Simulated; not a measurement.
**Debugging a calculation of Al3Cu2**

Someone meant to compute Al3Cu2 with PBEsol, plane waves and PAW and wrote this input.

```yaml
crystal:
  lattice:
    - [4.0919516368, 0.0, 0.0]
    - [-2.0459758184, 3.5437340685, 0.0]
    - [0.0, 0.0, 4.9927787]
  atoms:
    - { symbol: Al, position: [0.0, 0.0, 0.0] }
    - { symbol: Al, position: [0.3333333333, 0.6666666667, 0.34992535] }
    - { symbol: Al, position: [0.6666666667, 0.3333333333, 0.65007465] }
    - { symbol: Cu, position: [0.3333333333, 0.6666666667, 0.83951213] }
    - { symbol: Cu, position: [0.6666666667, 0.3333333333, 0.16048787] }
basis:
  ecutwfc: 420
kpoints:
  mp_grid: { grid: [12, 12, 8] }
hamiltonian:
  xc: pbesol
scf:
  occupations: { method: gaussian, width: 0.1 }
  n_extra_bands: 0
output:
  forces: true
  stress: true
  eigenvalues: true
```

Command:

```bash
dft run input.yaml --threads 1 --pin off --max-ram 2560MiB --backend cpu --events-out ev --progress --plain --runs-dir out
```

Output, shortened:

```text
Error: inconsistent input (scf.n_extra_bands, scf.occupations.method): n_bands = 24 leaves no empty band above the 24 bands per channel that the deck's 47 electrons occupy, and the occupations search for the Fermi level (a smearing at a finite width, or tetrahedra): a level found among occupied bands alone can fill a metal as an insulator …
```

Task: Which fault does the input hold?
A. No empty bands beside a smearing
B. A Hubbard U on a species that isn't in the cell
C. An SCF threshold too tight for the iterations allowed
D. One k-point for a metal
E. Starting moments far too small

Result: A. A smearing spreads electrons over states above the Fermi level, and these must be among the bands solved. The cure is more bands.

Fix:

```diff
 scf:
-  n_extra_bands: 0
```

Result of the mended run: a pressure of 0.13 GPa, a largest force of 0.062 eV/Å, no gap.

The mended run took 44 s on 1 thread of AMD EPYC (Zen 3) (shared host), peak memory 0.49 GiB.